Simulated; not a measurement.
**ZrS: a fit and a missing row**

ZrS, Fm-3m, a = 5.225 Å. The structure is a COD entry; whether it is the stable form wasn't checked. The program: r2SCAN, PAW, 500 eV, Γ-centred 14×14×14 mesh on 2 atoms, Gaussian smearing 0.10 eV; no spin polarisation. Symmetry fixes shape and atoms, so the cell is only scaled; pressure is positive in compression.

```tsv
V (Å³/atom)	P (GPa)
16.760	9.89
17.295	4.52
17.830	-0.04
18.365	-3.91
18.900	?
```

Q: Take V0 = 17.830 Å³/atom, count pressures from its P0 = -0.04 GPa, fit the third-order Birch–Murnaghan form to the other rows, and predict the missing pressure.

A: With the Eulerian strain f = ½[(V0/V)^(2/3) − 1] and y = (P − P0)/[3f(1 + 2f)^(5/2)], the form is the line y = B0 + 1.5 B0 (B0′ − 4) f. Rows (f, y): 0.02106, 141.8; 0.01026, 140.8; -0.00976, 138.8. Means f = 0.007187, y = 140.47; Σ(Δf)² = 0.0004891, ΣΔfΔy = 0.04777; the slope is their ratio. y = 139.8 + 97.66 f GPa, so B0 = 139.8 GPa and B0′ = 4 + 2 × (97.66)/(3 × 139.8) = 4.47. At V = 18.900, f = -0.01905, y = 137.94 and P = -7.19 GPa. The run gave -7.19 GPa, the same to the digits shown. The form still works here, 33 % of the fitted range beyond its end.

Wall time of the runs with 2 atoms in the input, where recorded: r2SCAN single point (4 runs), 7.7 to 8.5 s each; r2SCAN cell relaxation, 30 s. They ran on one thread of Arm Neoverse V2. This isn't a like-for-like benchmark. The hosts were shared with other jobs. The program was a development build.
